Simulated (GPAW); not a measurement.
# SiRu (Pm-3m) in GPAW: further runs, part 2 of 2

GPAW 26.7.0. Earlier steps stand in the parts before.

**3. Relaxation of cell and atoms, PBEsol+D3**

Input file run.py:

```python
from ase import Atoms
from ase.calculators.mixing import SumCalculator
from ase.filters import FrechetCellFilter
from ase.io import write
from ase.optimize import BFGS
from dftd3.ase import DFTD3
from gpaw import GPAW, PW, setup_paths

setup_paths.insert(0, '.')

atoms = Atoms(['Ru', 'Si'],
              cell=[[2.91612407, 0.0, 0.0],
                    [0.0, 2.91612407, 0.0],
                    [0.0, 0.0, 2.91612407]],
              scaled_positions=[[0.0, 0.0, 0.0],
                                [0.5, 0.5, 0.5]],
              pbc=True)

calc = GPAW(mode=PW(600),
            xc='PBEsol',
            kpts={'size': (9, 9, 9), 'gamma': True},
            occupations={'name': 'fermi-dirac', 'width': 0.05},
            nbands=20,
            convergence={'density': 1e-05, 'forces': 0.0001},
            maxiter=150,
            txt='gpaw.txt')
atoms.calc = SumCalculator([calc, DFTD3(method='pbesol', damping='d3zero')])
opt = BFGS(FrechetCellFilter(atoms), trajectory='relax.traj', logfile='-')
done = opt.run(fmax=0.02, steps=60)
calc.write('gs.gpw')
write('result.traj', atoms)
print('Converged:', done)
print('Cell:', atoms.cell.cellpar().round(4))
print('Volume:', round(atoms.get_volume(), 4))
print(atoms.get_scaled_positions().round(5))
```

Potentials or basis: PAW data sets generated in the run's folder for this functional, pw.

The run is started by

```sh
$ gpaw-setup -f PBEsol Ru Si
$ OMP_NUM_THREADS=1 python run.py
```

gpaw.txt:

```text
__  _  _
 | _ |_)|_||  |
 |__||  | ||/\| - 26.7.0

Input parameters:
  mode=PW(ecut=600.0),
  convergence={'density': 1e-05, 'forces': 0.0001},
  kpts=MonkhorstPack(size=(9, 9, 9), gamma=True),
  maxiter=150,
  nbands=20,
  occupations=Occupations(name='fermi-dirac', width=0.05),
  xc=XC(name='PBEsol')

Diagonalizing LCAO Hamiltonian
Converting LCAO to pw mode
   .------.
  /|      |
 * |      |
 | | Si   |
 | .------.
 |/      /
 Ru-----*

Atoms  # Å, Bohr magnetons
|   | symbol |        x |        y |        z |    initial magnetic moments |
|---|--------|----------|----------|----------|-----------------------------|
| 0 |     Ru | 0.000000 | 0.000000 | 0.000000 | ( 0.0000,  0.0000,  0.0000) |
| 1 |     Si | 1.458062 | 1.458062 | 1.458062 | ( 0.0000,  0.0000,  0.0000) |

Unit cell  # Å
| periodic |        x |        y |        z |  lengths |    angles |
|----------|----------|----------|----------|----------|-----------|
|      yes | 2.916124 | 0.000000 | 0.000000 | 2.916124 | 90.000000 |
|      yes | 0.000000 | 2.916124 | 0.000000 | 2.916124 | 90.000000 |
|      yes | 0.000000 | 0.000000 | 2.916124 | 2.916124 | 90.000000 |

Number of symmetries: 48
Symmetry operations  # r_c * U_cc + t_c -> r_c
|    | kind |            matrix            |
|----|------|------------------------------|
|  0 |  E   |  1, 0, 0,  0, 1, 0,  0, 0, 1 |
|  1 |  σ   |  1, 0, 0,  0, 1, 0,  0, 0,-1 |
|  2 |  σ   |  1, 0, 0,  0, 0, 1,  0, 1, 0 |
|  3 |  C4  |  1, 0, 0,  0, 0, 1,  0,-1, 0 |
|  4 |  C4  |  1, 0, 0,  0, 0,-1,  0, 1, 0 |
|  5 |  σ   |  1, 0, 0,  0, 0,-1,  0,-1, 0 |
|  6 |  σ   |  1, 0, 0,  0,-1, 0,  0, 0, 1 |
|  7 |  C2  |  1, 0, 0,  0,-1, 0,  0, 0,-1 |
|  8 |  σ   |  0, 1, 0,  1, 0, 0,  0, 0, 1 |
[... 230 lines left out ...]
No gap
No difference between direct/indirect transitions

Stress tensor  # eV/Ang^3
|        x |        y |        z |
|----------|----------|----------|
| 0.001339 | 0.000000 | 0.000000 |
| 0.000000 | 0.001339 | 0.000000 |
| 0.000000 | 0.000000 | 0.001339 |

Forces  # eV/Ang
|        x |        y |        z |
|----------|----------|----------|
| -0.00000 |  0.00000 |  0.00000 |  # Ru   0
| -0.00000 | -0.00000 | -0.00000 |  # Si   1

Interpolating wave functions to new cell

           Si

       Ru

Atoms  # Å, Bohr magnetons
|   | symbol |         x |         y |         z |    initial magnetic moments |
|---|--------|-----------|-----------|-----------|-----------------------------|
| 0 |     Ru | -0.000000 | -0.000000 | -0.000000 | ( 0.0000,  0.0000,  0.0000) |
| 1 |     Si |  1.453361 |  1.453361 |  1.453361 | ( 0.0000,  0.0000,  0.0000) |

Unit cell  # Å
| periodic |         x |         y |         z |  lengths |    angles |
|----------|-----------|-----------|-----------|----------|-----------|
|      yes |  2.906722 | -0.000000 | -0.000000 | 2.906722 | 90.000000 |
|      yes | -0.000000 |  2.906722 |  0.000000 | 2.906722 | 90.000000 |
|      yes | -0.000000 |  0.000000 |  2.906722 | 2.906722 | 90.000000 |

Number of symmetries: 48
Symmetry operations  # r_c * U_cc + t_c -> r_c
|    | kind |            matrix            |
|----|------|------------------------------|
|  0 |  E   |  1, 0, 0,  0, 1, 0,  0, 0, 1 |
|  1 |  σ   |  1, 0, 0,  0, 1, 0,  0, 0,-1 |
|  2 |  σ   |  1, 0, 0,  0, 0, 1,  0, 1, 0 |
|  3 |  C4  |  1, 0, 0,  0, 0, 1,  0,-1, 0 |
|  4 |  C4  |  1, 0, 0,  0, 0,-1,  0, 1, 0 |
|  5 |  σ   |  1, 0, 0,  0, 0,-1,  0,-1, 0 |
|  6 |  σ   |  1, 0, 0,  0,-1, 0,  0, 0, 1 |
|  7 |  C2  |  1, 0, 0,  0,-1, 0,  0, 0,-1 |
|  8 |  σ   |  0, 1, 0,  1, 0, 0,  0, 0, 1 |
[... 228 lines left out ...]
No gap
No difference between direct/indirect transitions

Stress tensor  # eV/Ang^3
|         x |         y |         z |
|-----------|-----------|-----------|
| -0.015766 |  0.000000 |  0.000000 |
|  0.000000 | -0.015766 |  0.000000 |
|  0.000000 |  0.000000 | -0.015766 |

Forces  # eV/Ang
|       x |       y |       z |
|---------|---------|---------|
| 0.00000 | 0.00000 | 0.00000 |  # Ru   0
| 0.00000 | 0.00000 | 0.00000 |  # Si   1

Interpolating wave functions to new cell

           Si

       Ru

Atoms  # Å, Bohr magnetons
|   | symbol |         x |        y |         z |    initial magnetic moments |
|---|--------|-----------|----------|-----------|-----------------------------|
| 0 |     Ru | -0.000000 | 0.000000 | -0.000000 | ( 0.0000,  0.0000,  0.0000) |
| 1 |     Si |  1.447690 | 1.447690 |  1.447690 | ( 0.0000,  0.0000,  0.0000) |

Unit cell  # Å
| periodic |         x |        y |         z |  lengths |    angles |
|----------|-----------|----------|-----------|----------|-----------|
|      yes |  2.895380 | 0.000000 | -0.000000 | 2.895380 | 90.000000 |
|      yes | -0.000000 | 2.895380 |  0.000000 | 2.895380 | 90.000000 |
|      yes | -0.000000 | 0.000000 |  2.895380 | 2.895380 | 90.000000 |

Number of symmetries: 48
Symmetry operations  # r_c * U_cc + t_c -> r_c
|    | kind |            matrix            |
|----|------|------------------------------|
|  0 |  E   |  1, 0, 0,  0, 1, 0,  0, 0, 1 |
|  1 |  σ   |  1, 0, 0,  0, 1, 0,  0, 0,-1 |
|  2 |  σ   |  1, 0, 0,  0, 0, 1,  0, 1, 0 |
|  3 |  C4  |  1, 0, 0,  0, 0, 1,  0,-1, 0 |
|  4 |  C4  |  1, 0, 0,  0, 0,-1,  0, 1, 0 |
|  5 |  σ   |  1, 0, 0,  0, 0,-1,  0,-1, 0 |
|  6 |  σ   |  1, 0, 0,  0,-1, 0,  0, 0, 1 |
|  7 |  C2  |  1, 0, 0,  0,-1, 0,  0, 0,-1 |
|  8 |  σ   |  0, 1, 0,  1, 0, 0,  0, 0, 1 |
[... 229 lines left out ...]
No gap
No difference between direct/indirect transitions

Stress tensor  # eV/Ang^3
|         x |         y |         z |
|-----------|-----------|-----------|
| -0.037438 | -0.000000 |  0.000000 |
| -0.000000 | -0.037438 |  0.000000 |
|  0.000000 |  0.000000 | -0.037438 |

Forces  # eV/Ang
|       x |        y |        z |
|---------|----------|----------|
| 0.00000 | -0.00000 | -0.00000 |  # Ru   0
| 0.00000 | -0.00000 |  0.00000 |  # Si   1

# Writing to gs.gpw (mode='')
```

stdout:

```text
Step          Energy          fmax
BFGS:    0      -18.181356        0.452102
BFGS:    1      -18.187888        0.247597
BFGS:    2      -18.190372        0.006296
Converged: True
Cell: [ 2.8954  2.8954  2.8954 90.     90.     90.    ]
Volume: 24.2726
[[0.  0.  0. ]
 [0.5 0.5 0.5]]
```

Run time: 43 s. Hardware: 1 thread of Arm Neoverse V1, shared host; peak memory 0.2 GiB.

What came out:

| Property | Result |
| --- | --- |
| Free energy | -18.1921 eV |
| Relaxed volume | 12.14 Å³/atom |
| Relaxed cell | a = 2.895 Å, b = 2.895 Å, c = 2.895 Å, α = 90.00°, β = 90.00°, γ = 90.00° |
| Space group after relaxing (to 0.05 Å) | Pm-3m (No. 221) |
| Energy gained by relaxing | 4.5 meV/atom |
| Ionic steps | 3 |
| Pressure after relaxing | 0.1 GPa |
| Band gap on the k mesh | none (metal or under the smearing width) |
| Dispersion energy per atom | -0.347 eV |

The path:
```tsv
step	energy change (eV)	largest force (eV/Å)	pressure (GPa)	volume (Å³)
1	0.0000	0.0000	-5.84	24.80
2	-0.0065	0.0000	-3.23	24.56
3	-0.0090	0.0000	0.08	24.27
```

Final structure:
```
CELL_PARAMETERS angstrom
2.89538 0.00000 0.00000
0.00000 2.89538 0.00000
0.00000 0.00000 2.89538
ATOMIC_POSITIONS crystal
Ru 0.00000 0.00000 0.00000
Si 0.50000 0.50000 0.50000
```

Caveat: the real-space grid changes only in steps as the cell moves; pairwise dispersion overbinds metals, which lowers pressure and volume.

**4. Relaxation of cell and atoms, PBEsol+D3(BJ)**

run.py, as its differences from that of step 3:

```diff
@@ -26,3 +26,3 @@
             txt='gpaw.txt')
-atoms.calc = SumCalculator([calc, DFTD3(method='pbesol', damping='d3zero')])
+atoms.calc = SumCalculator([calc, DFTD3(method='pbesol', damping='d3bj')])
 opt = BFGS(FrechetCellFilter(atoms), trajectory='relax.traj', logfile='-')
```

The run is started by

```sh
$ gpaw-setup -f PBEsol Ru Si
$ OMP_NUM_THREADS=1 python run.py
```

Run time: 42 s. Hardware: 1 thread of Arm Neoverse V1, shared host; peak memory 0.2 GiB.

Results (log left out):

- Free energy: -18.5944 eV
- Relaxed volume: 12.08 Å³/atom
- Relaxed cell: a = 2.891 Å, b = 2.891 Å, c = 2.891 Å, α = 90.00°, β = 90.00°, γ = 90.00°
- Space group after relaxing (to 0.05 Å): Pm-3m (No. 221)
- Energy gained by relaxing: 6.9 meV/atom
- Ionic steps: 3
- Pressure after relaxing: 0.1 GPa
- Band gap on the k mesh: none (metal or under the smearing width)
- Dispersion energy per atom: -0.551 eV

Step by step:
```
step  energy change (eV)  largest force (eV/Å)  pressure (GPa)  volume (Å³)
   1              0.0000                0.0000           -7.20        24.80
   2             -0.0099                0.0000           -3.97        24.50
   3             -0.0137                0.0000            0.12        24.16
```

Final structure:
```cif
data_structure
_symmetry_space_group_name_H-M 'P 1'
_symmetry_Int_Tables_number 1
_cell_length_a 2.8907
_cell_length_b 2.8907
_cell_length_c 2.8907
_cell_angle_alpha 90.000
_cell_angle_beta 90.000
_cell_angle_gamma 90.000
_cell_volume 24.16
loop_
_atom_site_label
_atom_site_type_symbol
_atom_site_fract_x
_atom_site_fract_y
_atom_site_fract_z
_atom_site_occupancy
Ru1 Ru 0.00000 0.00000 0.00000 1
Si1 Si 0.50000 0.50000 0.50000 1
```

Levels at points of the mesh, in eV from the Fermi level:
```csv
k point,band 8,band 9,band 10,band 11,band 12,band 13
"(0.00, 0.00, 0.00)",-0.97,-0.97,-0.97,2.67,2.67,2.67
```

Caveat: the real-space grid changes only in steps as the cell moves; pairwise dispersion overbinds metals, which lowers pressure and volume.

**5. Summary**

```csv
level,gap on the mesh (eV),pressure (GPa),relaxed volume (Å³/atom)
PBEsol,none,-0.2,-
PBEsol+D3,none,0.1,12.14
PBEsol+D3(BJ),none,0.1,12.08
```

Alike in all rows: task relaxation of cell and atoms; potentials or basis PAW data sets generated in the run's folder for this functional, pw; no spin polarisation; cell relaxed; k mesh 9 × 9 × 9; cutoff (eV) 600; smearing fermi-dirac 0.05 eV.

Caveats: the real-space grid changes only in steps as the cell moves; pairwise dispersion overbinds metals, which lowers pressure and volume (some runs); the relaxation stopped at its first step, so nothing moved (some runs).

Total energies depend on the potentials used, so only differences within one code and one set of settings carry meaning.
